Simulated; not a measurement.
The system is CaNi3.

```xyz
12
Lattice="2.4886 1.4368 7.9971 -2.4886 1.4368 7.9971 0.0000 -2.8736 7.9971" Properties=species:S:1:pos:R:3 pbc="T T T"
Ni    0.0000    0.0000   11.9956
Ni    0.0000    0.0000    7.9779
Ni    0.0000    0.0000   16.0133
Ni    1.2382   -0.7149    9.9408
Ni    0.0000    1.4297    9.9408
Ni   -1.2382   -0.7149    9.9408
Ni   -1.2382    0.7149   14.0504
Ni    0.0000   -1.4297   14.0504
Ni    1.2382    0.7149   14.0504
Ca    0.0000    0.0000    0.0000
Ca    0.0000    0.0000    3.3661
Ca    0.0000    0.0000   20.6251
```

The cell is a database's computed one.

```yaml
Program: an electronic-structure code
Task: relaxation of cell and atoms
Functional: PBE
Dispersion: D3(BJ)
Potentials_or_basis: built-in PAW
Cutoff: "420 eV (not typed: the program's choice for these potentials)"
k_mesh: 6 × 6 × 6
Occupations: fermi-dirac, width 0.05 eV
Spin: collinear spin, ferromagnetic start
Starting_moments: "[1.0, 1.0, 1.0, 1.0, 1.0, 1.0, 1.0, 1.0, 1.0, 0.0, 0.0, 0.0] μB"
```

At the start: volume 14.30 Å³/atom.

Q: Where does the relaxation end?

A: It ends after 6 steps and the volume is 14.01 Å³/atom (-2.0 %); space group R-3m (No. 166, to 0.05 Å); moment 2.26 μB per cell.

The path:
```
step  energy change (eV)  largest force (eV/Å)  volume (Å³)
   1              0.0000                0.0304       171.56
   2             -0.0266                0.0682       168.91
   3             -0.0289                0.0688       167.90
   4             -0.0292                0.0154       168.28
   5             -0.0297                0.0024       168.14
   6             -0.0290                0.0023       168.14
```

Final structure:
```xyz
12
Lattice="2.4635 1.4223 7.9977 -2.4635 1.4223 7.9977 0.0000 -2.8446 7.9977" Properties=species:S:1:pos:R:3 pbc="T T T"
Ni    0.0000    0.0000   11.9965
Ni    0.0000    0.0000    7.9776
Ni    0.0000    0.0000   16.0154
Ni    1.2275   -0.7087    9.9446
Ni    0.0000    1.4174    9.9446
Ni   -1.2275   -0.7087    9.9446
Ni   -1.2275    0.7087   14.0484
Ni    0.0000   -1.4174   14.0484
Ni    1.2275    0.7087   14.0484
Ca    0.0000    0.0000    0.0000
Ca    0.0000    0.0000    3.3687
Ca    0.0000    0.0000   20.6244
```

Caveat: the plane-wave basis is chosen anew once the cell has moved, so the energies of steps on either side of that aren't comparable.

The PBE+D3(BJ) cell relaxation behind this (12 atoms in its input) took 4.6 min on 4 threads of Intel Xeon at 2.5 GHz (Skylake/Cascade Lake), with a peak memory of 1.5 GiB. The command was `dft run input.yaml --threads 4 --pin off --max-ram 11264MiB --backend cpu --events-out ev --progress --plain --runs-dir out`. The host was shared, and the program was a development build.
